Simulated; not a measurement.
# Two inputs for SrH4N2

Cell: a computed structure from the Materials Project (it need not be an observed phase), atoms as given.

```
Sr H N
1.0
    -2.73374    2.73374    5.49782
     2.73374   -2.73374    5.49782
     2.73374    2.73374   -5.49782
Sr H N
2 8 4
Direct
  0.75000 0.25000 0.50000
  0.00000 0.00000 0.00000
  0.45411 0.10121 0.64710
  0.45411 0.80701 0.35290
  0.29589 0.44299 0.14710
  0.29589 0.14879 0.85290
  0.89879 0.54589 0.35290
  0.19299 0.54589 0.64710
  0.55701 0.70411 0.85290
  0.85121 0.70411 0.14710
  0.98815 0.48815 0.50000
  0.76185 0.76185 0.00000
  0.51185 0.01185 0.50000
  0.23815 0.23815 0.00000
```

Atom numbers follow the list; atoms alike are taken as one site, whose name carries the number of the first.

Reference run. The numbers come from a DFT calculation (PBE, plane waves and PAW, scalar-relativistic, 420 eV cutoff, Γ-centred 7×7×7 k-points, Fermi–Dirac smearing 0.02 eV).

Question: The input is changed as follows: `scf.mixing.algorithm`: not typed → msr1; `scf.mixing.beta`: not typed → 0.5; `scf.mixing.ndim`: not typed → 4. What happens to V_zz (10²¹ V/m²) and η?

Answer: 

| site | atom | V_zz reference | η reference | V_zz changed | η changed |
| --- | --- | --- | --- | --- | --- |
| Sr | 1 | -3.92 | 0.00 | -3.92 | 0.00 |
| H | 3 | 3.79 | 0.09 | 3.79 | 0.09 |
| N | 11 | -7.27 | 0.82 | -7.27 | 0.82 |

All printed values agree. Mixing, solver and start steer the path to self-consistency, not the state that is reached here. SCF iterations: 6 and 6.

On the reference run: Without spin–orbit coupling (the program notes it for Sr) the gradients can shift by some per cent, and by up to a factor of two, as the program warns.

Run times: two timed runs behind this (inputs of 14 atoms) took 20 s of wall time each, on one thread of Arm Neoverse V1. Launch command: `dft run input.yaml --threads 1 --pin off --max-ram 2560MiB --backend cpu --events-out ev --progress --plain --runs-dir out`. The hosts were shared, so the times are rough. The program was a development build.
